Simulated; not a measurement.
The system is Tl.

```xyz
2
Lattice="3.4560 0.0000 0.0000 -1.7280 2.9930 0.0000 0.0000 0.0000 5.5250" Properties=species:S:1:pos:R:3 pbc="T T T"
Tl    1.7280    0.9977    4.1438
Tl    0.0000    1.9953    1.3813
```

Base run:

| Quantity | Value |
| --- | --- |
| Program | unnamed code |
| Functional | BLYP |
| Potentials or basis | all-electron LAPW, scalar-relativistic |
| Cutoff | 167 eV |
| Density cutoff | 669 eV |
| Basis error allowed | 0.001 eV/atom |
| k mesh | 9 × 9 × 5 |
| Occupations | fermi-dirac, width 0.05 eV |
| Spin | no spin polarisation |

Its results: pressure 7.2 GPa.

Q: After a change of settings the same cell gave: pressure 5.4 GPa. Which change was it?
A. functional from BLYP to LDA; occupations from fermi-dirac, width 0.05 eV to gaussian, width 0.1 eV
B. functional from BLYP to PBEsol
C. functional from BLYP to r2SCAN
D. functional from BLYP to RPBE

A: D.

Not every run made on this cell is shown here.

Time and hardware: 11 timed runs behind this (inputs of 2 atoms) needed 9.8 to 51 s of wall time each (median 17 s), on one thread of various AMD EPYC, Arm Neoverse and Intel Xeon processors. The hosts were shared, and the program was a development build.
